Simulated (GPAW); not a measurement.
# Au (Fm-3m) in GPAW: settings compared

The runs below take Au through relaxation of cell and atoms, single point, with RPBE, revPBE, BLYP, PBE.

Everything below comes from runs of GPAW 26.7.0. Logs are shortened: lines on timing, memory, paths and dates and some standing lists are left out, and cuts for length are marked. The log counts tension as positive stress, the text compression.

## (1) The structure

The structure is cubic, space group Fm-3m (No. 225). The conventional cell has a = 4.070 Å, b = 4.070 Å, c = 4.070 Å, α = 90.00°, β = 90.00°, γ = 90.00°. Around Au (site symmetry m-3m) lie 12 Au at 2.88 Å.

## (2) Relaxation of cell and atoms, RPBE

run.py reads:

```python
from ase import Atoms
from ase.filters import FrechetCellFilter
from ase.io import write
from ase.optimize import FIRE
from gpaw import GPAW, PW

atoms = Atoms(['Au'],
              cell=[[0.0, 2.035, 2.035],
                    [2.035, 0.0, 2.035],
                    [2.035, 2.035, 0.0]],
              scaled_positions=[[0.0, 0.0, 0.0]],
              pbc=True)

calc = GPAW(mode=PW(600),
            xc='RPBE',
            kpts={'size': (11, 11, 11), 'gamma': True},
            occupations={'name': 'fermi-dirac', 'width': 0.05},
            nbands=14,
            convergence={'density': 1e-05, 'forces': 0.0001},
            maxiter=150,
            txt='gpaw.txt')
atoms.calc = calc
opt = FIRE(FrechetCellFilter(atoms), trajectory='relax.traj', logfile='-')
done = opt.run(fmax=0.01, steps=100)
calc.write('gs.gpw')
write('result.traj', atoms)
print('Converged:', done)
print('Cell:', atoms.cell.cellpar().round(4))
print('Volume:', round(atoms.get_volume(), 4))
print(atoms.get_scaled_positions().round(5))
```

Potentials or basis: the program's PAW data sets (release 1.2.1) made for this functional, pw.

Command:

```console
OMP_NUM_THREADS=1 python run.py
```

gpaw.txt:

```text
__  _  _
 | _ |_)|_||  |
 |__||  | ||/\| - 26.7.0

Input parameters:
  mode=PW(ecut=600.0),
  convergence={'density': 1e-05, 'forces': 0.0001},
  kpts=MonkhorstPack(size=(11, 11, 11), gamma=True),
  maxiter=150,
  nbands=14,
  occupations=Occupations(name='fermi-dirac', width=0.05),
  xc=XC(name='RPBE')

Diagonalizing LCAO Hamiltonian
Converting LCAO to pw mode

       Au

Atoms  # Å, Bohr magnetons
|   | symbol |        x |        y |        z |    initial magnetic moments |
|---|--------|----------|----------|----------|-----------------------------|
| 0 |     Au | 0.000000 | 0.000000 | 0.000000 | ( 0.0000,  0.0000,  0.0000) |
[... 238 lines left out ...]
Atoms  # Å, Bohr magnetons
|   | symbol |        x |        y |        z |    initial magnetic moments |
|---|--------|----------|----------|----------|-----------------------------|
| 0 |     Au | 0.000000 | 0.000000 | 0.000000 | ( 0.0000,  0.0000,  0.0000) |

Unit cell  # Å
| periodic |        x |        y |         z |  lengths |    angles |
|----------|----------|----------|-----------|----------|-----------|
|      yes | 0.000000 | 2.072048 |  2.072048 | 2.930319 | 60.000000 |
|      yes | 2.072048 | 0.000000 |  2.072048 | 2.930319 | 60.000000 |
|      yes | 2.072048 | 2.072048 | -0.000000 | 2.930319 | 60.000000 |

Number of symmetries: 48
Symmetry operations  # r_c * U_cc + t_c -> r_c
|    | kind |            matrix            |
|----|------|------------------------------|
|  0 |  σ   |  1, 0, 0,  1, 0,-1,  1,-1, 0 |
|  1 |  C2  |  1, 0, 0,  1,-1, 0,  1, 0,-1 |
|  2 |  E   |  1, 0, 0,  0, 1, 0,  0, 0, 1 |
|  3 |  σ   |  1, 0, 0,  0, 0, 1,  0, 1, 0 |
|  4 |  C4  |  1, 0,-1,  1, 0, 0,  1,-1, 0 |
|  5 |  S6  |  1, 0,-1,  1,-1, 0,  1, 0, 0 |
|  6 |  σ   |  1, 0,-1,  0, 1,-1,  0, 0,-1 |
|  7 |  C3  |  1, 0,-1,  0, 0,-1,  0, 1,-1 |
|  8 |  S6  |  1,-1, 0,  1, 0, 0,  1, 0,-1 |
[... 217 lines left out ...]
Atoms  # Å, Bohr magnetons
|   | symbol |        x |        y |        z |    initial magnetic moments |
|---|--------|----------|----------|----------|-----------------------------|
| 0 |     Au | 0.000000 | 0.000000 | 0.000000 | ( 0.0000,  0.0000,  0.0000) |

Unit cell  # Å
| periodic |        x |        y |         z |  lengths |    angles |
|----------|----------|----------|-----------|----------|-----------|
|      yes | 0.000000 | 2.126116 |  2.126116 | 3.006783 | 60.000000 |
|      yes | 2.126116 | 0.000000 |  2.126116 | 3.006783 | 60.000000 |
|      yes | 2.126116 | 2.126116 | -0.000000 | 3.006783 | 60.000000 |

Number of symmetries: 48
Symmetry operations  # r_c * U_cc + t_c -> r_c
|    | kind |            matrix            |
|----|------|------------------------------|
|  0 |  σ   |  1, 0, 0,  1, 0,-1,  1,-1, 0 |
|  1 |  C2  |  1, 0, 0,  1,-1, 0,  1, 0,-1 |
|  2 |  E   |  1, 0, 0,  0, 1, 0,  0, 0, 1 |
|  3 |  σ   |  1, 0, 0,  0, 0, 1,  0, 1, 0 |
|  4 |  C4  |  1, 0,-1,  1, 0, 0,  1,-1, 0 |
|  5 |  S6  |  1, 0,-1,  1,-1, 0,  1, 0, 0 |
|  6 |  σ   |  1, 0,-1,  0, 1,-1,  0, 0,-1 |
|  7 |  C3  |  1, 0,-1,  0, 0,-1,  0, 1,-1 |
|  8 |  S6  |  1,-1, 0,  1, 0, 0,  1, 0,-1 |
[... 198 lines left out ...]
No gap
No difference between direct/indirect transitions

Stress tensor  # eV/Ang^3
|         x |        y |         z |
|-----------|----------|-----------|
|  0.019072 | 0.000000 | -0.000000 |
|  0.000000 | 0.019072 |  0.000000 |
| -0.000000 | 0.000000 |  0.019072 |

Forces  # eV/Ang
|        x |        y |       z |
|----------|----------|---------|
| -0.00000 | -0.00000 | 0.00000 |  # Au   0

Interpolating wave functions to new cell

       Au
[... 704 lines left out ...]
No gap
No difference between direct/indirect transitions

Stress tensor  # eV/Ang^3
|        x |         y |         z |
|----------|-----------|-----------|
| 0.009007 |  0.000000 |  0.000000 |
| 0.000000 |  0.009007 | -0.000000 |
| 0.000000 | -0.000000 |  0.009007 |

Forces  # eV/Ang
|       x |       y |       z |
|---------|---------|---------|
| 0.00000 | 0.00000 | 0.00000 |  # Au   0
[... 473 lines left out ...]
Stress tensor  # eV/Ang^3
|         x |         y |         z |
|-----------|-----------|-----------|
| -0.003759 | -0.000000 | -0.000000 |
| -0.000000 | -0.003759 |  0.000000 |
| -0.000000 |  0.000000 | -0.003759 |

Forces  # eV/Ang
|       x |       y |        z |
|---------|---------|----------|
| 0.00000 | 0.00000 | -0.00000 |  # Au   0

Interpolating wave functions to new cell

       Au
[... 224 lines left out ...]
Stress tensor  # eV/Ang^3
|         x |         y |         z |
|-----------|-----------|-----------|
| -0.003659 |  0.000000 | -0.000000 |
|  0.000000 | -0.003659 | -0.000000 |
| -0.000000 | -0.000000 | -0.003659 |

Forces  # eV/Ang
|        x |       y |        z |
|----------|---------|----------|
| -0.00000 | 0.00000 | -0.00000 |  # Au   0

Interpolating wave functions to new cell

       Au
[... 655 lines left out ...]
SCF iterations
|iter     | |      energy | eigst |  dens |force |
|---------|-|-------------|-------|-------|------|
|iter:   1| |   -2.599293 | -5.19 |       |      |
|iter:   2| |   -2.599290 | -7.82c| -3.30 |      |
|iter:   3| |   -2.599282c| -6.67 | -3.35 |      |
|iter:   4| |   -2.599282c| -7.86c| -4.24 |      |
|iter:   5| |   -2.599282c| -7.54c| -4.52 |      |
|iter:   6| |   -2.599282c| -9.22c| -5.85c|      |
|iter:   7| |   -2.599282c|-10.01c| -6.18c|-25.93c|

Converged in 7 steps
Energy contributions relative to reference atoms: (reference = -516612.958020)

Energy contributions:
  Kinetic:         -10.635628
  Coulomb:           8.596386
  Zero:              0.134921
  External:          0.000000
  Xc:               -0.694530
  Entropy:          -0.000861
  Spinorbit:         0.000000
  ----------------------------
  Free energy:      -2.599713
  Extrapolated:     -2.599282
[... 25 lines left out ...]
Stress tensor  # eV/Ang^3
|         x |         y |         z |
|-----------|-----------|-----------|
| -0.002796 |  0.000000 | -0.000000 |
|  0.000000 | -0.002796 |  0.000000 |
| -0.000000 |  0.000000 | -0.002796 |

Forces  # eV/Ang
|       x |        y |       z |
|---------|----------|---------|
| 0.00000 | -0.00000 | 0.00000 |  # Au   0

Interpolating wave functions to new cell

       Au
[... 225 lines left out ...]
Stress tensor  # eV/Ang^3
|         x |         y |         z |
|-----------|-----------|-----------|
| -0.002344 |  0.000000 | -0.000000 |
|  0.000000 | -0.002344 | -0.000000 |
| -0.000000 | -0.000000 | -0.002344 |

Forces  # eV/Ang
|        x |       y |        z |
|----------|---------|----------|
| -0.00000 | 0.00000 | -0.00000 |  # Au   0

Interpolating wave functions to new cell

       Au
[... 952 lines left out ...]
Forces  # eV/Ang
|       x |       y |       z |
|---------|---------|---------|
| 0.00000 | 0.00000 | 0.00000 |  # Au   0

# Writing to gs.gpw (mode='')
```

stdout:

```text
Step          Energy          fmax
FIRE:    0       -2.511979        1.804191
FIRE:    1       -2.581072        0.771743
FIRE:    2       -2.594800        0.366595
FIRE:    3       -2.595745        0.332089
FIRE:    4       -2.597283        0.265298
FIRE:    5       -2.598819        0.170521
[... 9 lines left out ...]
FIRE:   15       -2.599817        0.011752
FIRE:   16       -2.599832        0.002140
Converged: True
Cell: [ 2.9793  2.9793  2.9793 60.     60.     60.    ]
Volume: 18.6991
[[0. 0. 0.]]
```

Wall time 2.5 min (1 thread of Arm Neoverse V1, shared host); peak memory 0.23 GiB.

Results:

```yaml
Free_energy: -2.5998 eV
Relaxed_volume: 18.70 Å³/atom
Relaxed_cell: a = 2.979 Å, b = 2.979 Å, c = 2.979 Å, α = 60.00°, β = 60.00°, γ = 60.00°
Space_group_after_relaxing_to_0.05_Å: Fm-3m (No. 225)
Energy_gained_by_relaxing: 88.2 meV/atom
Ionic_steps: 17
Pressure_after_relaxing: 0.0 GPa
Band_gap_on_the_k_mesh: none (metal or under the smearing width)
```

Step by step:
```tsv
step	energy change (eV)	largest force (eV/Å)	pressure (GPa)	volume (Å³)
1	0.0000	0.0000	17.15	16.85
2	-0.0694	0.0000	6.95	17.79
3	-0.0831	0.0000	-3.06	19.22
4	-0.0840	0.0000	-2.78	19.17
5	-0.0856	0.0000	-2.23	19.07
6	-0.0871	0.0000	-1.44	18.93
7	-0.0881	0.0000	-0.47	18.77
8	-0.0880	0.0000	0.60	18.60
9	-0.0880	0.0000	0.59	18.61
10	-0.0880	0.0000	0.55	18.61
11	-0.0880	0.0000	0.51	18.62
12	-0.0880	0.0000	0.45	18.63
13	-0.0881	0.0000	0.38	18.64
14	-0.0881	0.0000	0.29	18.65
15	-0.0881	0.0000	0.20	18.66
16	-0.0882	0.0000	0.10	18.68
17	-0.0882	0.0000	-0.02	18.70
```

Final structure:
```cif
data_structure
_symmetry_space_group_name_H-M 'P 1'
_symmetry_Int_Tables_number 1
_cell_length_a 2.9793
_cell_length_b 2.9793
_cell_length_c 2.9793
_cell_angle_alpha 60.000
_cell_angle_beta 60.000
_cell_angle_gamma 60.000
_cell_volume 18.70
loop_
_atom_site_label
_atom_site_type_symbol
_atom_site_fract_x
_atom_site_fract_y
_atom_site_fract_z
_atom_site_occupancy
Au1 Au 0.00000 0.00000 0.00000 1
```

Caveat: with this Au data set, volumes or pressures lay over 1.5 % or 2 GPa off other programs in two to four cells of ten; the real-space grid changes only in steps as the cell moves; the volume moved by +11 % from the deposited cell, more than functionals usually miss. Zero-point motion and thermal expansion aren't in these numbers.

## (3) Relaxation of cell and atoms, revPBE

run.py reads:

```python
from ase.filters import FrechetCellFilter
from ase.io import read, write
from ase.optimize import FIRE
from gpaw import GPAW, PW

atoms = read('Au.xyz')

calc = GPAW(mode=PW(600),
            xc='revPBE',
            kpts={'size': (11, 11, 11), 'gamma': True},
            occupations={'name': 'fermi-dirac', 'width': 0.05},
            nbands=14,
            convergence={'density': 1e-05, 'forces': 0.0001},
            maxiter=150,
            txt='gpaw.txt')
atoms.calc = calc
opt = FIRE(FrechetCellFilter(atoms), trajectory='relax.traj', logfile='-')
done = opt.run(fmax=0.02, steps=100)
calc.write('gs.gpw')
write('result.traj', atoms)
print('Converged:', done)
print('Cell:', atoms.cell.cellpar().round(4))
print('Volume:', round(atoms.get_volume(), 4))
print(atoms.get_scaled_positions().round(5))
```

Au.xyz reads:

```xyz
1
Lattice="0.0000000000 2.0350000000 2.0350000000 2.0350000000 0.0000000000 2.0350000000 2.0350000000 2.0350000000 0.0000000000" Properties=species:S:1:pos:R:3 pbc="T T T"
Au     0.0000000000      0.0000000000      0.0000000000
```

Potentials or basis: the program's PAW data sets (release 1.2.1) made for this functional, pw.

Command:

```console
OMP_NUM_THREADS=1 python run.py
```

Run time: 2.3 min. Hardware: 1 thread of Arm Neoverse V1, shared host; peak memory 0.23 GiB.

The run converged. Its results:

```yaml
Free_energy: -2.6967 eV
Relaxed_volume: 18.53 Å³/atom
Relaxed_cell: a = 2.970 Å, b = 2.970 Å, c = 2.970 Å, α = 60.00°, β = 60.00°, γ = 60.00°
Space_group_after_relaxing_to_0.05_Å: Fm-3m (No. 225)
Energy_gained_by_relaxing: 76.7 meV/atom
Ionic_steps: 16
Pressure_after_relaxing: 0.1 GPa
Band_gap_on_the_k_mesh: none (metal or under the smearing width)
```

Step by step:
| step | energy change (eV) | largest force (eV/Å) | pressure (GPa) | volume (Å³) |
| --- | --- | --- | --- | --- |
| 1 | 0.0000 | 0.0000 | 16.07 | 16.85 |
| 2 | -0.0608 | 0.0000 | 6.47 | 17.73 |
| 3 | -0.0716 | 0.0000 | -3.15 | 19.06 |
| 4 | -0.0726 | 0.0000 | -2.85 | 19.01 |
| 5 | -0.0742 | 0.0000 | -2.27 | 18.90 |
| 6 | -0.0758 | 0.0000 | -1.43 | 18.77 |
| 7 | -0.0767 | 0.0000 | -0.40 | 18.61 |
| 8 | -0.0765 | 0.0000 | 0.74 | 18.44 |
| 9 | -0.0765 | 0.0000 | 0.71 | 18.44 |
| 10 | -0.0765 | 0.0000 | 0.67 | 18.45 |
| 11 | -0.0765 | 0.0000 | 0.61 | 18.46 |
| 12 | -0.0766 | 0.0000 | 0.54 | 18.47 |
| 13 | -0.0766 | 0.0000 | 0.45 | 18.48 |
| 14 | -0.0767 | 0.0000 | 0.34 | 18.50 |
| 15 | -0.0767 | 0.0000 | 0.23 | 18.51 |
| 16 | -0.0767 | 0.0000 | 0.10 | 18.53 |

Final structure:
```xyz
1
Lattice="0.0000 2.1003 2.1003 2.1003 0.0000 2.1003 2.1003 2.1003 0.0000" Properties=species:S:1:pos:R:3 pbc="T T T"
Au    0.0000    0.0000    0.0000
```

Levels at points of the mesh, in eV from the Fermi level:
```
           k point  band 4  band 5  band 6  band 7  band 8  band 9
(0.00, 0.00, 0.00)   -4.42   -3.12   -3.12   15.43   18.76   18.76
```

Caveat: with this Au data set, volumes or pressures lay over 1.5 % or 2 GPa off other programs in two to four cells of ten; the real-space grid changes only in steps as the cell moves.

## (4) Relaxation of cell and atoms, BLYP

Edit run.py of step 3 so:

```diff
@@ -3,3 +3,5 @@
 from ase.optimize import FIRE
-from gpaw import GPAW, PW
+from gpaw import GPAW, PW, setup_paths
+
+setup_paths.insert(0, '.')
 
@@ -8,3 +10,3 @@
 calc = GPAW(mode=PW(600),
-            xc='revPBE',
+            xc='BLYP',
             kpts={'size': (11, 11, 11), 'gamma': True},
@@ -13,2 +15,3 @@
             convergence={'density': 1e-05, 'forces': 0.0001},
+            eigensolver='davidson',
             maxiter=150,
@@ -17,3 +20,3 @@
 opt = FIRE(FrechetCellFilter(atoms), trajectory='relax.traj', logfile='-')
-done = opt.run(fmax=0.02, steps=100)
+done = opt.run(fmax=0.01, steps=100)
 calc.write('gs.gpw')
```

Au.xyz is that of step 3.

Potentials or basis: PAW data sets generated in the run's folder for this functional, pw.

Command:

```console
gpaw-setup -f BLYP Au
OMP_NUM_THREADS=1 python run.py
```

It took 2.5 min on 1 thread of Arm Neoverse V1, shared host; peak memory 0.23 GiB.

It converged, with:

| Property | Result |
| --- | --- |
| Free energy | -2.3896 eV |
| Relaxed volume | 19.64 Å³/atom |
| Relaxed cell | a = 3.029 Å, b = 3.029 Å, c = 3.029 Å, α = 60.00°, β = 60.00°, γ = 60.00° |
| Space group after relaxing (to 0.05 Å) | Fm-3m (No. 225) |
| Energy gained by relaxing | 186.0 meV/atom |
| Ionic steps | 16 |
| Pressure after relaxing | 0.1 GPa |
| Band gap on the k mesh | none (metal or under the smearing width) |

The path:
```
step  energy change (eV)  largest force (eV/Å)  pressure (GPa)  volume (Å³)
   1              0.0000                0.0000           25.37        16.85
   2             -0.1479                0.0000            9.54        18.26
   3             -0.1767                0.0000           -3.57        20.44
   4             -0.1782                0.0000           -3.29        20.37
   5             -0.1808                0.0000           -2.74        20.24
   6             -0.1835                0.0000           -1.93        20.05
   7             -0.1855                0.0000           -0.90        19.83
   8             -0.1859                0.0000            0.30        19.60
   9             -0.1859                0.0000            0.29        19.60
  10             -0.1860                0.0000            0.27        19.60
  11             -0.1860                0.0000            0.25        19.61
  12             -0.1860                0.0000            0.23        19.61
  13             -0.1860                0.0000            0.19        19.62
  14             -0.1860                0.0000            0.16        19.62
  15             -0.1860                0.0000            0.12        19.63
  16             -0.1860                0.0000            0.07        19.64
```

Final structure:
```yaml
crystal:
  lattice:
    - [0.00000, 2.14148, 2.14148]
    - [2.14148, 0.00000, 2.14148]
    - [2.14148, 2.14148, 0.00000]
  atoms:
    - { symbol: Au, position: [0.00000, 0.00000, 0.00000] }
```

Levels at points of the mesh, in eV from the Fermi level:
```csv
k point,band 2,band 3,band 4,band 5,band 6,band 7,band 8,band 9,band 10
"(0.00, 0.00, 0.00)",-4.19,-4.19,-4.19,-3.02,-3.02,15.96,18.52,18.52,18.52
```

Caveat: with this Au data set, volumes or pressures lay over 1.5 % or 2 GPa off other programs in two to four cells of ten; the real-space grid changes only in steps as the cell moves; the volume moved by over 15 % at a fixed basis, so the end points are rough; the volume moved by +17 % from the deposited cell, more than functionals usually miss. Zero-point motion and thermal expansion aren't in these numbers.

## (5) Single point, PBE

run.py reads:

```python
from ase.dft.bandgap import bandgap
from ase.io import read, write
from ase.units import GPa
from gpaw import GPAW, PW

atoms = read('Au.xyz')

calc = GPAW(mode=PW(600),
            xc='PBE',
            kpts={'size': (11, 11, 11), 'gamma': True},
            occupations={'name': 'methfessel-paxton', 'order': 0, 'width': 0.012},
            nbands=14,
            convergence={'density': 1e-05, 'energy': 1e-05},
            maxiter=150,
            txt='gpaw.txt')
atoms.calc = calc
energy = atoms.get_potential_energy()
forces = atoms.get_forces()
stress = atoms.get_stress()
calc.write('gs.gpw')
write('result.traj', atoms)
print(f'Energy: {energy:.6f} eV')
print('Forces (eV/A):')
print(forces.round(4))
print('Stress (GPa):', (stress / GPa).round(3))
print('Fermi level:', round(calc.get_fermi_level(), 4), 'eV')
print(f'Gap: {bandgap(calc)[0]:.4f} eV, direct: {bandgap(calc, direct=True)[0]:.4f} eV')
```

Au.xyz is that of step 4.

Potentials or basis: GPAW PAW data sets (gpaw-data 1.2.1), pw.

Command:

```console
OMP_NUM_THREADS=1 python run.py
```

It took 11 s on 1 thread of Arm Neoverse V1, shared host; peak memory 0.13 GiB.

Results (log left out):

```yaml
Free_energy: -3.1199 eV
Pressure: 13.4 GPa
Band_gap_on_the_k_mesh: none (metal or under the smearing width)
```

Levels at points of the mesh, in eV from the Fermi level:
```tsv
k point	band 2	band 3	band 4	band 5	band 6	band 7	band 8	band 9	band 10
(0.00, 0.00, 0.00)	-4.86	-4.86	-4.86	-3.32	-3.32	15.67	19.52	19.52	19.52
```

Caveat: with this Au data set, volumes or pressures lay over 1.5 % or 2 GPa off other programs in two to four cells of ten. The run has no spin-orbit coupling, so splittings on Au are missing.

## (6) Overview

```csv
task,level,potentials or basis,cell,smearing,optimizer,fmax,max steps,convergence,eigensolver,gap on the mesh (eV),pressure (GPa),relaxed volume (Å³/atom)
relaxation of cell and atoms,RPBE,"the program's PAW data sets (release 1.2.1) made for this functional, pw",relaxed,fermi-dirac 0.05 eV,FIRE,0.01 eV/Å,100,density=1e-05 forces=0.0001,-,none,0.0,18.70
relaxation of cell and atoms,revPBE,"the program's PAW data sets (release 1.2.1) made for this functional, pw",relaxed,fermi-dirac 0.05 eV,FIRE,0.02 eV/Å,100,density=1e-05 forces=0.0001,-,none,0.1,18.53
relaxation of cell and atoms,BLYP,"PAW data sets generated in the run's folder for this functional, pw",relaxed,fermi-dirac 0.05 eV,FIRE,0.01 eV/Å,100,density=1e-05 forces=0.0001,davidson,none,0.1,19.64
single point,PBE,"GPAW PAW data sets (gpaw-data 1.2.1), pw",as given,gaussian 0.012 eV,-,-,-,-,-,none,13.4,-
```

Alike in all rows: no spin polarisation; k mesh 11 × 11 × 11; cutoff (eV) 600.

Caveats: with this Au data set, volumes or pressures lay over 1.5 % or 2 GPa off other programs in two to four cells of ten; the real-space grid changes only in steps as the cell moves (some runs); the volume moved by +11 % from the deposited cell, more than functionals usually miss (some runs); the volume moved by over 15 % at a fixed basis, so the end points are rough (some runs); the volume moved by +17 % from the deposited cell, more than functionals usually miss (some runs).

Total energies depend on the potentials used, so only differences within one code and one set of settings carry meaning.
